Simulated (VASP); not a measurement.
A run of VASP 6.6.1:

INCAR

```
SYSTEM = AlHO2
PREC = Accurate ; ENCUT = 520
EDIFF = 1E-6 ; ISMEAR = 0
SIGMA = 0.05 ; LREAL = .FALSE.
LASPH = .TRUE. ; NELM = 100
ALGO = Normal ; ISIF = 2
LWAVE = .FALSE. ; LCHARG = .FALSE.
GGA = CA
```

File KPOINTS:

```
Automatic mesh
0
G
  7 7 7
  0 0 0
```

File POSCAR:

```
AlHO2
1.0
    3.8214870000      0.0000000000      0.0000000000
    0.0000000000      3.9083160000      0.0000000000
    0.0000000000      0.0000000000      3.8989580000
Al O H
2 4 2
Cartesian
    0.0000000000      0.9327235217      1.0768103215
    0.0000000000      2.9755924783      3.0262893215
    0.0000000000      2.9467217480      1.0495838978
    1.9107435000      2.8049241352      2.9474796834
    1.9107435000      1.1033918648      0.9980006834
    0.0000000000      0.9615942520      2.9990628978
    1.9107435000      1.7603680595      0.2209110613
    1.9107435000      2.1479479405      2.1703900613
```

Potentials or basis: VASP PAW LDA potentials, release 64 (Al, O, H).

Command:

```sh
$ cat potpaw_LDA.64/Al/POTCAR potpaw_LDA.64/O/POTCAR potpaw_LDA.64/H/POTCAR > POTCAR
$ mpirun -np 1 vasp_std > vasp.out
```

Hardware: 1 thread of Intel(R) Xeon(R) Platinum 8488C (Sapphire Rapids), on a shared host.

Task: Estimate the wall time of this run.

Result: Wall time 45 s on 1 thread of Intel(R) Xeon(R) Platinum 8488C (Sapphire Rapids) (shared host), peak memory 0.18 GiB. Counts: scf iterations 13, k points 64.
